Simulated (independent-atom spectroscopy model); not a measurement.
## CsBiF₆: microprobe k-ratios

Material: CsBiF₆, density 5.04 g/cm³ (from a cell in the Crystallography Open Database). k-ratios are calculated against notional pure-element standards by Monte Carlo with 8000 tracks; absorption is included, secondary fluorescence is not, and H to Be give no line. Absorption of lines under 1 keV comes from tables that are poor there, so their k-ratios are uncertain by tens of per cent; lines near an edge of the matrix are ill-defined too.

Beam 10 keV at normal incidence, take-off angle 40°.

```
 line  mass share (%)  k-ratio  k / mass fraction  escaping fraction  mean depth (nm)
Cs Lα            29.2    0.259               0.89               0.94              140
Bi Mα            45.8    0.379               0.83               0.88              170
 F Kα            25.0    0.161               0.64               0.42              200
```

Run: 0.29 s of CPU time on 1 thread of Intel(R) Xeon(R) Processor @ 2.60GHz (shared host), peak memory 0.87 GiB. The time includes the standards where they had not yet been cached.
